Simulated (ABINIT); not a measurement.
# CuO (P4/mmm) in ABINIT: reference runs

How does CuO come out in PBE? The cell is run as given and disturbed.

Program: ABINIT 10.8.3 (patched build). These are calculated values, not measurements. Logs are shortened: lines on timing, memory, paths and dates and some standing lists are left out, and cuts for length are marked. The log counts tension as positive stress, the text compression.

## 1. Starting point

It takes space group P4/mmm (No. 123, tetragonal). Conventional cell: a = 4.161 Å, b = 4.161 Å, c = 3.888 Å, α = 90.00°, β = 90.00°, γ = 90.00°. Around Cu (site symmetry mmm) lie 4 O at 1.94 to 2.08 Å. Cu (site symmetry 4/mmm) has 6 O at 1.94 to 2.08 Å as nearest neighbours. Around O (site symmetry 4/mmm) lie 6 Cu at 1.94 to 2.08 Å. Around O (site symmetry mmm) lie 4 Cu at 1.94 to 2.08 Å.

Measurements of this composition are mostly on another form, of space group No. 15.

## 2. Single point, PBE

run.abi

```
pp_dirpath "./"
pseudos "Cu.GGA_PBE-JTH.xml, O.GGA_PBE-JTH.xml"

structure "poscar:POSCAR"
natom 6

ecut 26.0
pawecutdg 48.0
pawxcdev 0

kptopt 1
ngkpt 7 7 7
nshiftk 1
shiftk 0.0 0.0 0.0

ixc 11

nband 45
occopt 3
tsmear 0.00183747

nstep 100
tolvrs 1.0e-9

iomode 3
prtwf 0
prtden 0
prteig 0
prtebands 0
enunit 2
```

POSCAR

```
CuO
1.0
    4.1609370000      0.0000000000      0.0000000000
    0.0000000000      4.1609370000      0.0000000000
    0.0000000000      0.0000000000      3.8876430000
Cu O
3 3
Direct
    0.5000000000      0.0000000000      0.5000000000  Cu
    0.0000000000      0.5000000000      0.5000000000  Cu
    0.0000000000      0.0000000000      0.0000000000  Cu
    0.0000000000      0.0000000000      0.5000000000  O
    0.5000000000      0.0000000000      0.0000000000  O
    0.0000000000      0.5000000000      0.0000000000  O
```

Potentials or basis: JTH PAW PBE v2.0.

Started as:

```
$ mpirun --bind-to none -np 4 abinit run.abi > log 2>&1
```

run.abo:

```text
.Version 10.8.3 of ABINIT
 Symmetries : space group P4/m m m (#123); Bravais tP (primitive tetrag.)
================================================================================
 Values of the parameters that define the memory need of the present run
     intxc =       0    ionmov =       0      iscf =      17    lmnmax =      18
     lnmax =       6     mgfft =      40  mpssoang =       3    mqgrid =    3001
     natom =       6  nloc_mem =       2    nspden =       1   nspinor =       1
    nsppol =       1      nsym =      16    n1xccc =       1    ntypat =       2
    occopt =       3   xclevel =       2
       mpw =        2893          nfft =       57600          nkpt =          40
Pmy_natom=         2
 PAW method is used; the additional fine FFT grid is defined by:
   mgfftf=        50    nfftf =    120000
================================================================================
================================================================================

--------------------------------------------------------------------------------
------------- Echo of variables that govern the present computation ------------
--------------------------------------------------------------------------------
 -outvars: echo values of preprocessed input variables --------
            acell      1.0000000000E+00  1.0000000000E+00  1.0000000000E+00 Bohr
              amu      6.35460000E+01  1.59994000E+01
             ecut      2.60000000E+01 Hartree
           enunit           2
              ixc          11
         kptrlatt        7    0    0      0    7    0      0    0    7
          kptrlen      5.14260638E+01
            natom           6
            nband          45
            ngfft          40      40      36
          ngfftdg          50      50      48
             nkpt          40
            nstep         100
             nsym          16
           ntypat           2
           occopt           3
        pawecutdg      4.80000000E+01 Hartree
         pawxcdev           0
           prtden           0
        prtebands           0
           prteig           0
            prtwf           0
            rprim      7.8630313572E+00  0.0000000000E+00  0.0000000000E+00
                       0.0000000000E+00  7.8630313572E+00  0.0000000000E+00
                       0.0000000000E+00  0.0000000000E+00  7.3465805453E+00
          spgroup         123
           tolvrs      1.00000000E-09
           tsmear      1.83747000E-03 Hartree
            typat      1  1  1  2  2  2
           useylm           1
           xangst      2.0804685000E+00  0.0000000000E+00  1.9438215000E+00
                       0.0000000000E+00  2.0804685000E+00  1.9438215000E+00
                       0.0000000000E+00  0.0000000000E+00  0.0000000000E+00
                       0.0000000000E+00  0.0000000000E+00  1.9438215000E+00
                       2.0804685000E+00  0.0000000000E+00  0.0000000000E+00
                       0.0000000000E+00  2.0804685000E+00  0.0000000000E+00
            xcart      3.9315156786E+00  0.0000000000E+00  3.6732902727E+00
                       0.0000000000E+00  3.9315156786E+00  3.6732902727E+00
                       0.0000000000E+00  0.0000000000E+00  0.0000000000E+00
                       0.0000000000E+00  0.0000000000E+00  3.6732902727E+00
                       3.9315156786E+00  0.0000000000E+00  0.0000000000E+00
                       0.0000000000E+00  3.9315156786E+00  0.0000000000E+00
             xred      5.0000000000E-01  0.0000000000E+00  5.0000000000E-01
                       0.0000000000E+00  5.0000000000E-01  5.0000000000E-01
                       0.0000000000E+00  0.0000000000E+00  0.0000000000E+00
                       0.0000000000E+00  0.0000000000E+00  5.0000000000E-01
                       5.0000000000E-01  0.0000000000E+00  0.0000000000E+00
                       0.0000000000E+00  5.0000000000E-01  0.0000000000E+00
            znucl       29.00000    8.00000

================================================================================

 chkinp: Checking input parameters for consistency.

================================================================================
== DATASET  1 ==================================================================

--- !DatasetInfo
iteration_state: {dtset: 1, }
dimensions: {natom: 6, nkpt: 40, mband: 45, nsppol: 1, nspinor: 1, nspden: 1, mpw: 2893, }
cutoff_energies: {ecut:  26.0, pawecutdg:  48.0, }
[... 151 lines left out ...]
    1      2.08046850000000     0.00000000000000     1.94382150000000
    2      0.00000000000000     2.08046850000000     1.94382150000000
    3      0.00000000000000     0.00000000000000     0.00000000000000
    4      0.00000000000000     0.00000000000000     1.94382150000000
    5      2.08046850000000     0.00000000000000     0.00000000000000
    6      0.00000000000000     2.08046850000000     0.00000000000000

 cartesian forces (hartree/bohr) at end:
    1     -0.00000000000000    -0.00000000000000    -0.00000000000000
    2     -0.00000000000000    -0.00000000000000    -0.00000000000000
    3     -0.00000000000000    -0.00000000000000    -0.00000000000000
    4     -0.00000000000000    -0.00000000000000    -0.00000000000000
    5     -0.00000000000000    -0.00000000000000    -0.00000000000000
    6     -0.00000000000000    -0.00000000000000    -0.00000000000000
 frms,max,avg= 0.0000000E+00 0.0000000E+00   0.000E+00  0.000E+00  0.000E+00 h/b

 cartesian forces (eV/Angstrom) at end:
    1     -0.00000000000000    -0.00000000000000    -0.00000000000000
    2     -0.00000000000000    -0.00000000000000    -0.00000000000000
    3     -0.00000000000000    -0.00000000000000    -0.00000000000000
    4     -0.00000000000000    -0.00000000000000    -0.00000000000000
    5     -0.00000000000000    -0.00000000000000    -0.00000000000000
    6     -0.00000000000000    -0.00000000000000    -0.00000000000000
 frms,max,avg= 0.0000000E+00 0.0000000E+00   0.000E+00  0.000E+00  0.000E+00 e/A
 length scales=  1.000000000000  1.000000000000  1.000000000000 bohr
              =  0.529177210544  0.529177210544  0.529177210544 angstroms
 Fermi (or HOMO) energy (hartree) =   0.15157   Average Vxc (hartree)=  -0.39529
 Eigenvalues (hartree) for nkpt=  40  k points:
 kpt#   1, nband= 45, wtk=  0.00292, kpt=  0.0000  0.0000  0.0000 (reduced coord)
  -3.98869   -3.97021   -3.97017   -2.42453   -2.42077   -2.42077   -2.40889   -2.40885
  -2.40588   -2.40588   -2.39747   -2.39747   -0.57741   -0.50281   -0.48712   -0.06717
  -0.06149   -0.06149    0.03038    0.03038    0.03232    0.04236    0.04553    0.04569
   0.04845    0.04845    0.06558    0.06639    0.06859    0.07696    0.07696    0.08587
   0.08724    0.08724    0.09554    0.09732    0.09732    0.09765    0.10103    0.19868
   0.37364    0.42685    0.47373    0.47373    0.55937
      occupation numbers for kpt#   1
   2.00000    2.00000    2.00000    2.00000    2.00000    2.00000    2.00000    2.00000
   2.00000    2.00000    2.00000    2.00000    2.00000    2.00000    2.00000    2.00000
   2.00000    2.00000    2.00000    2.00000    2.00000    2.00000    2.00000    2.00000
   2.00000    2.00000    2.00000    2.00000    2.00000    2.00000    2.00000    2.00000
   2.00000    2.00000    2.00000    2.00000    2.00000    2.00000    2.00000    0.00000
   0.00000    0.00000    0.00000    0.00000    0.00000
 prteigrs : prtvol=0 or 1, do not print more k-points.

 Fermi (or HOMO) energy (eV) =   4.12454   Average Vxc (eV)= -10.75647
 Eigenvalues (   eV  ) for nkpt=  40  k points:
 kpt#   1, nband= 45, wtk=  0.00292, kpt=  0.0000  0.0000  0.0000 (reduced coord)
-108.53786 -108.03503 -108.03397  -65.97496  -65.87263  -65.87263  -65.54936  -65.54814
 -65.46744  -65.46744  -65.23850  -65.23850  -15.71201  -13.68215  -13.25521   -1.82792
  -1.67332   -1.67332    0.82670    0.82670    0.87957    1.15278    1.23899    1.24340
   1.31831    1.31831    1.78450    1.80665    1.86647    2.09407    2.09407    2.33666
   2.37399    2.37399    2.59975    2.64808    2.64808    2.65711    2.74927    5.40645
  10.16715   11.61512   12.89077   12.89077   15.22113
 prteigrs : prtvol=0 or 1, do not print more k-points.

--- !EnergyTerms
iteration_state     : {dtset: 1, }
comment             : Components of total free energy in Hartree
kinetic             :  5.52617643013565E+01
hartree             :  1.82294398824038E+02
xc                  : -1.68957885003501E+01
Ewald energy        : -3.41285070667025E+02
psp_core            :  2.07075943288721E+01
local_psp           : -4.49169517785053E+02
PAW spherical_terms : -9.30853293322624E+01
internal            : -6.42171948830424E+02
'-kT*entropy'       : -1.11167854174863E-03
total_energy        : -6.42173060508966E+02
total_energy_eV     : -1.74744191862732E+04
...

--- !EnergyTermsDC
iteration_state     : {dtset: 1, }
comment             : '"Double-counting" decomposition of free energy'
band_energy         : -6.83787876599787E+01
Ewald energy        : -3.41285070667025E+02
psp_core            :  2.07075943288721E+01
xc_dc               : -1.77313047280622E+02
PAW spherical_terms : -7.59026513455139E+01
internal            : -6.42171962624268E+02
'-kT*entropy'       : -1.11167854174863E-03
total_energy_dc     : -6.42173074302810E+02
total_energy_dc_eV  : -1.74744195616228E+04
...

--- !EnergyTermsWithPAWCore
iteration_state     : {dtset: 1, }
comment             : 'Components of total free energy, including PAW core contributions'
Total energy        : -5.19057895147201E+03
Total energy DC     : -5.19057896526585E+03
Total energy (eV)   : -1.41242848688764E+05
Total energy DC (eV): -1.41242849064114E+05
...

 Cartesian components of stress tensor (hartree/bohr^3)
  sigma(1 1)= -6.24736914E-05  sigma(3 2)=  0.00000000E+00
  sigma(2 2)= -6.24736914E-05  sigma(3 1)=  0.00000000E+00
  sigma(3 3)= -3.53995353E-05  sigma(2 1)=  0.00000000E+00

-Cartesian components of stress tensor (GPa)         [Pressure=  1.5725E+00 GPa]
- sigma(1 1)= -1.83803946E+00  sigma(3 2)=  0.00000000E+00
- sigma(2 2)= -1.83803946E+00  sigma(3 1)=  0.00000000E+00
- sigma(3 3)= -1.04149029E+00  sigma(2 1)=  0.00000000E+00

== END DATASET(S) ==============================================================
================================================================================

 -outvars: echo values of variables after computation  --------
            acell      1.0000000000E+00  1.0000000000E+00  1.0000000000E+00 Bohr
           etotal     -6.4217307430E+02
            fcart     -0.0000000000E+00 -0.0000000000E+00 -0.0000000000E+00
                      -0.0000000000E+00 -0.0000000000E+00 -0.0000000000E+00
                      -0.0000000000E+00 -0.0000000000E+00 -0.0000000000E+00
                      -0.0000000000E+00 -0.0000000000E+00 -0.0000000000E+00
                      -0.0000000000E+00 -0.0000000000E+00 -0.0000000000E+00
                      -0.0000000000E+00 -0.0000000000E+00 -0.0000000000E+00
            rprim      7.8630313572E+00  0.0000000000E+00  0.0000000000E+00
                       0.0000000000E+00  7.8630313572E+00  0.0000000000E+00
                       0.0000000000E+00  0.0000000000E+00  7.3465805453E+00
           strten     -6.2473691398E-05 -6.2473691398E-05 -3.5399535307E-05
                       0.0000000000E+00  0.0000000000E+00  0.0000000000E+00
           xangst      2.0804685000E+00  0.0000000000E+00  1.9438215000E+00
                       0.0000000000E+00  2.0804685000E+00  1.9438215000E+00
                       0.0000000000E+00  0.0000000000E+00  0.0000000000E+00
                       0.0000000000E+00  0.0000000000E+00  1.9438215000E+00
                       2.0804685000E+00  0.0000000000E+00  0.0000000000E+00
                       0.0000000000E+00  2.0804685000E+00  0.0000000000E+00
             xred      5.0000000000E-01  0.0000000000E+00  5.0000000000E-01
                       0.0000000000E+00  5.0000000000E-01  5.0000000000E-01
                       0.0000000000E+00  0.0000000000E+00  0.0000000000E+00
                       0.0000000000E+00  0.0000000000E+00  5.0000000000E-01
                       5.0000000000E-01  0.0000000000E+00  0.0000000000E+00
                       0.0000000000E+00  5.0000000000E-01  0.0000000000E+00
 Calculation completed.
```

It took 85 s on 4 MPI ranks of Arm Neoverse V2, shared host; peak memory 0.56 GiB.

Results:

| Item | Value |
| --- | --- |
| Free energy | -17474.4196 eV |
| Pressure | 1.6 GPa |
| Band gap on the k mesh | none (metal or under the smearing width) |
| Valence electrons inside the program's atomic spheres | Cu 17.29, 17.27; O 4.51, 4.47 |

Caveat: an odd number of electrons without spin polarisation forces a metal; a magnetic or distorted state may lie lower; the run has no spin polarisation; semilocal functionals often make such compounds metallic where correlation or magnetic order opens a gap, which also shifts bond lengths.

## 3. Single point, PBE (atoms moved at random, drawn with an rms of 0.05 Å)

run.abi

```
pp_dirpath "./"
pseudos "Cu.GGA_PBE-JTH.xml, O.GGA_PBE-JTH.xml"

acell 3*1.0
rprim
     7.8630313518     0.0000000000     0.0000000000
     0.0000000000     7.8630313518     0.0000000000
     0.0000000000     0.0000000000     7.3465805403
ntypat 2
znucl 29 8
natom 6
typat 1 1 1 2 2 2
xcart
     3.9679215111     0.0429714663     3.5929260256
    -0.0100332280     3.9276392015     3.6266982564
     0.0851566295    -0.0347781877     0.0006171128
     0.0271982254    -0.0406833242     3.6899523148
     3.9667184673    -0.0502840855    -0.0052968846
     0.0001336715     3.8985617115     0.0669934679
chkprim 0
chksymtnons 0
tolsym 1.0e-6

ecut 26.0
pawecutdg 48.0
pawxcdev 0

kptopt 1
ngkpt 7 7 7
nshiftk 1
shiftk 0.0 0.0 0.0

ixc 11

nband 45
occopt 3
tsmear 0.00183747

nstep 100
tolvrs 1.0e-9

iomode 3
prtwf 0
prtden 0
prteig 0
prtebands 0
enunit 1
```

Potentials or basis: JTH PAW PBE v2.0.

Started as:

```
$ mpirun --bind-to none -np 4 abinit run.abi > log 2>&1
```

Run time: 6.8 min. Hardware: 4 MPI ranks of Arm Neoverse V2, shared host; peak memory 0.92 GiB.

It converged, with:

* Free energy: -17474.3800 eV
* Pressure: 1.9 GPa
* Largest force: 0.793 eV/Å
* Band gap on the k mesh: none (metal or under the smearing width)
* Valence electrons inside the program's atomic spheres: Cu 17.29, 17.27; O 4.53, 4.49, 4.48

Forces in eV/Å, atoms in the order of the input:
```
Cu   0.016 -0.025  0.557
Cu  -0.014 -0.140  0.781
Cu  -0.190  0.011  0.007
O    0.034  0.105 -0.120
O    0.104  0.056 -0.456
O    0.050 -0.006 -0.768
```

Stress tensor (GPa, compression positive):
```
1.91 0.00 0.00
0.00 1.91 0.09
0.00 0.09 2.00
```

Levels at points of the mesh, in eV from the Fermi level:
```tsv
k point	band 36	band 37	band 38	band 39	band 40	band 41
(0.00, 0.00, 0.00)	-1.51	-1.41	-1.40	-1.34	1.28	6.04
```

Caveat: an odd number of electrons without spin polarisation forces a metal; a magnetic or distorted state may lie lower; the run has no spin polarisation; semilocal functionals often make such compounds metallic where correlation or magnetic order opens a gap, which also shifts bond lengths.
